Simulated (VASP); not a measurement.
Runs of VASP 6.6.1 on InBi. Symmetry: P4/nmm, No. 129, tetragonal system. The conventional cell has a = 4.895 Å, b = 4.895 Å, c = 4.874 Å, α = 90.00°, β = 90.00°, γ = 90.00°. In (site symmetry -4m2) has 4 Bi at 3.13 Å and 4 In at 3.46 Å as nearest neighbours. Bi (site symmetry 4mm) is surrounded by 4 In at 3.13 Å and 4 Bi at 3.60 Å. 

```csv
task,level,potentials or basis,spin,cell,cutoff (eV),gap on the mesh (eV),pressure (GPa),relaxed volume (Å³/atom),largest force (eV/Å)
band structure,PBEsol,"VASP PAW PBE potentials, release 64 (In_d, Bi_d)","SOC, no magnetisation","P4/nmm, 29.2 Å³/atom",520,-,0.6,-,0.02
band structure,PBEsol,"VASP PAW PBE potentials, release 64 (In_d, Bi_d)",off,"P4/nmm, 29.2 Å³/atom",520,-,-0.1,-,-
band structure,LDA,"VASP PAW LDA potentials, release 64 (In_d, Bi_d)",off,"P4/nmm, 29.2 Å³/atom",520,-,-1.5,-,(a)
relaxation of cell and atoms,PBEsol,"VASP PAW PBE potentials, release 64 (In_d, Bi_d)",off,relaxed,600,none,0.0,(b),0.01
relaxation of cell and atoms,r2SCAN,"VASP PAW PBE potentials, release 64 (In_d, Bi_d)",off,relaxed,600,none,0.0,31.59,-
```

Alike in all rows: k mesh 8 × 8 × 8; smearing methfessel-paxton 0.1 eV.

Task: Estimate the missing entries.

Result: (a) 0.11; (b) 29.21.

Caveats: the PAW data sets were made with another functional, which shifts forces and pressure a little (some runs); spin-orbit coupling is left out, which moves the levels of the heavy elements (some runs).

A k mesh can miss the band edges, and rows without SOC leave out spin-orbit coupling on Bi, In.

A gap of «none» marks a metal or a gap under the smearing width.

Wall-clock times with 4 atoms in the input: LDA band structure, 2.4 min on 4 MPI ranks; PBEsol band structure, 2.9 min on 4 MPI ranks; PBEsol cell relaxation, 8.8 min on 4 MPI ranks; PBEsol band structure with spin-orbit coupling, 13 min on 4 MPI ranks; r2SCAN cell relaxation, 1.7 h on one MPI rank. They ran on Intel Xeon Platinum 8259CL (Skylake/Cascade Lake) or Intel Xeon Platinum 8488C (Sapphire Rapids). The times give a sense of scale, and aren't a controlled comparison. The hosts were shared with other jobs.
